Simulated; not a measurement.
Runs of the program on CaHCl. Symmetry: P4/nmm, No. 129, tetragonal system. The conventional cell has a = 3.851 Å, b = 3.851 Å, c = 6.861 Å, α = 90.00°, β = 90.00°, γ = 90.00°. Ca (site symmetry 4mm) is surrounded by 4 H at 2.17 Å. Around Cl (site symmetry 4mm) lie 4 H at 2.84 Å and 5 Ca at 2.93 to 3.09 Å. Around H (site symmetry -4m2) lie 4 Ca at 2.17 Å.

```csv
task,level,cutoff (eV),basis error allowed,gap on the mesh (eV),pressure (GPa),largest force (eV/Å)
band structure,LDA,184,0.002 eV/atom,4.07,-0.7,1.06
band structure,PBEsol,185,0.002 eV/atom,4.19,1.6,1.11
band structure,r2SCAN,186,0.002 eV/atom,4.87,(b),(a)
single point,PBEsol,205,0.001 eV/atom,4.19,1.6,1.11
```

Alike in all rows: potentials or basis all-electron LAPW, scalar-relativistic; no spin polarisation; cell as given; k mesh 7 × 7 × 4; smearing fermi-dirac 0.05 eV.

**Question.** Fill in the values left out.

**Answer.** (a) 1.21; (b) 3.2.

Caveats: forces of over 1 eV/Å show positions far from the minimum, so gaps and moduli don't describe the material at rest; an odd mesh through Γ misses points on the zone boundary, where band edges often lie (some runs).

Not every run made on this cell is shown here.

Wall times with 6 atoms in the input: PBEsol single point, 7.6 s; LDA band structure, 13 s; PBEsol band structure, 14 s; r2SCAN band structure, 16 s. They ran on 4 threads of Arm Neoverse V1 or Intel Xeon at 2.5 GHz (Skylake/Cascade Lake). Each time covers all that its run computed. The hosts were shared with other jobs. The program was a development build.
